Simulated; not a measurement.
Input and command of a calculation (plane waves; scalar-relativistic PAW potentials unless the input names others):

```yaml
crystal:
  lattice:
    - [0.0, 2.1362439, 2.08538095]
    - [2.1362439, 0.0, 2.08538095]
    - [2.1362439, 2.1362439, 0.0]
  atoms:
    - { symbol: Al, position: [0.5, 0.5, 0.5] }
    - { symbol: "N", position: [0.0, 0.0, 0.0] }
basis:
  ecutwfc: 500
  xc_grid: 4
kpoints:
  mp_grid: { grid: [10, 10, 10] }
hamiltonian:
  xc: r2scan
scf:
  occupations: { method: gaussian, width: 0.05 }
  mixing: { preconditioner: kerker }
output:
  forces: true
  eigenvalues: true
  stress: true
```

```bash
dft run input.yaml --threads 1 --pin off --max-ram 1228MiB --backend cpu --events-out ev --progress --plain --runs-dir out
```

Abridged log:
```
Pseudopotentials: kind: paw
Pseudopotential: Al, paw, valence charge 3, recommended cutoff 500 eV (meta_gga)
Pseudopotential: N, paw, valence charge 5, recommended cutoff 500 eV (meta_gga)
Functional definition: r2SCAN
Crystal: 2 atoms, lattice volume = 19.033 Å³
Basis set: ecut = 500 eV, 515 PW (Γ), exchange–correlation on 96×96×96 points (64 copies of the dense FFT grid, shifted against one another)
Bands: 8, of which v1, the nominal top of the filled ones, is band 4 counted from 1 (3 counted from 0)
Symmetry: 16 space group operations
Space group: I4/mmm (ITA 139), of the structure as read, at distance tolerance 2.7e-5 Å
k-points: 102 of 1000
Initial density: superposition of atomic densities (neutral atoms: chi_scale 0, normalization atom), corrected by the library's trained network
Initial wavefunctions: pseudopotential atomic-orbital guess
Functional: x = r2scan, c = r2scan; τ floored in thin density (d = 2e-4 eV/Å³)
SCF iter   1: F=—  HF=-927.767731 eV  |F-HF|=—  |Δ(HF+E_count)|=         —  Δρ=7.71e-3  dr2=1.28e-2  dr2_τ=1.12e-1  ethr=1.77e-3  ⟨swp⟩=4.4  Hψ=5676  notcnv=0
SCF iter   2: F=—  HF=-927.874879 eV  |F-HF|=—  |Δ(HF+E_count)|=   1.07e-1  Δρ=6.74e-3  dr2=9.10e-3  dr2_τ=8.38e-5  ethr=1.60e-4  ⟨swp⟩=2.1  Hψ=2454  notcnv=0
SCF iter   3: F=—  HF=-927.873805 eV  |F-HF|=—  |Δ(HF+E_count)|=   1.07e-3  Δρ=2.89e-3  dr2=1.15e-3  dr2_τ=2.99e-4  ethr=1.14e-4  ⟨swp⟩=2.1  Hψ=1583  notcnv=0
SCF iter   4: F=—  HF=-927.873757 eV  |F-HF|=—  |Δ(HF+E_count)|=   4.80e-5  Δρ=8.74e-4  dr2=1.47e-4  dr2_τ=2.15e-5  ethr=1.44e-5  ⟨swp⟩=2.0  Hψ=1322  notcnv=0
SCF iter   5: F=—  HF=-927.873724 eV  |F-HF|=—  |Δ(HF+E_count)|=   3.39e-5  Δρ=3.92e-4  dr2=2.55e-5  dr2_τ=8.97e-7  ethr=1.84e-6  ⟨swp⟩=1.0  Hψ=816  notcnv=0
SCF iter   6: F=—  HF=-927.873717 eV  |F-HF|=—  |Δ(HF+E_count)|=   6.79e-6  Δρ=7.88e-5  dr2=8.93e-7  dr2_τ=6.54e-8  ethr=3.19e-7  ⟨swp⟩=2.0  Hψ=1098  notcnv=0
SCF iter   7: F=—  HF=-927.873716 eV  |F-HF|=—  |Δ(HF+E_count)|=   3.49e-7  Δρ=2.26e-5  dr2=1.00e-7  dr2_τ=5.35e-9  ethr=1.25e-9  ⟨swp⟩=3.0  Hψ=3078  notcnv=0
SCF iter   8: F=-927.873716 eV  HF=-927.873716 eV  |F-HF|=3.95e-9  |Δ(HF+E_count)|=   7.92e-9  Δρ=6.67e-6  dr2=9.90e-9  dr2_τ=3.80e-10  ethr=1.25e-9  ⟨swp⟩=3.9  Hψ=2221  notcnv=0
SCF 1 converged in 8 iterations: F = -927.873716 eV  dr2 = 9.90e-9
SCF converged after 8 iterations
Free energy (F): -927.873716 eV
Harris-Foulkes:  -927.873716 eV  (|F-HF|=3.95e-9)
Internal energy: -927.873716 eV  (E = F + TS)
E sigma→0 (E₀):  -927.873716 eV
Fermi energy:    11.196098 eV
--- Forces (eV/Å), atoms counted from 1 ---
  atom   1  Al     0.00000000     0.00000000     0.00000000
  atom   2  N      0.00000000     0.00000000     0.00000000
--- Stress (GPa, compression-positive) ---
      -30.578016       0.000000       0.000000
        0.000000     -30.578016       0.000000
        0.000000       0.000000     -28.532760
  P = ⅓ Tr σ = -29.8963 GPa (-298.963 kbar)
```

Apart from outputs and empty bands, the input differs from a reference run on usual settings in scf.mixing.preconditioner: not typed → "kerker"; basis.xc_grid: not typed → 4. The reference, at the same geometry (not necessarily relaxed), gave pressure -29.90 GPa, largest force 0.000 eV/Å, gap on the mesh 3.96 eV. This run converged in 8 SCF iterations (reference: 6) with an energy at zero smearing within 0.01 meV/atom of the reference's, pressure -29.90 GPa, largest force 0.000 eV/Å, gap on the mesh 3.96 eV.

It took 1.6 s on 1 thread of Intel(R) Xeon(R) 6975P-C (Granite Rapids), with other jobs on the host, peak memory 0.4 GiB.